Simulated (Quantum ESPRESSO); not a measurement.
TiSe:

```
Se Ti
1.0
     3.55900    0.00000    0.00000
    -1.77950    3.08218    0.00000
     0.00000    0.00000    6.22000
Se Ti
2 2
Direct
  0.66667 0.33333 0.75000
  0.33333 0.66667 0.25000
  0.00000 0.00000 0.50000
  0.00000 0.00000 0.00000
```

Base run:

| Item | Value |
| --- | --- |
| Program | Quantum ESPRESSO 7.5 |
| Functional | PBE |
| Potentials or basis | SSSP 1.3 efficiency PBE |
| Cutoff | 748 eV |
| Density cutoff | 5987 eV |
| k mesh | 9 × 9 × 5 |
| Occupations | fermi-dirac, width 0.05 eV |
| Spin | no spin polarisation |
| Hubbard terms | Ti d U = 1 eV |

Its results: band gap on the k mesh none (metal or under the smearing width); pressure 6.0 GPa.

Problem. After a change of settings the same cell gave: band gap on the k mesh none (metal or under the smearing width); pressure 18.6 GPa. Which change was it?
A. hubbard terms from Ti d U = 1 eV to none
B. hubbard terms from Ti d U = 1 eV to Ti d U = 4 eV
C. hubbard terms from Ti d U = 1 eV to Ti d U = 8 eV

Solution. C.

Caveats: U without spin polarisation on a metal has little footing.

Wall-clock times with 4 atoms in the input: PBE single point, 77 s; PBE+U single point (7 runs), 82 s to 2.1 min each. They ran on one thread of Arm Neoverse V1. Launch command of the longest: `OMP_NUM_THREADS=1 pw.x -in pw.in > pw.out`. Each time covers all that its run computed. The hosts were shared with other jobs, which can slow a run.
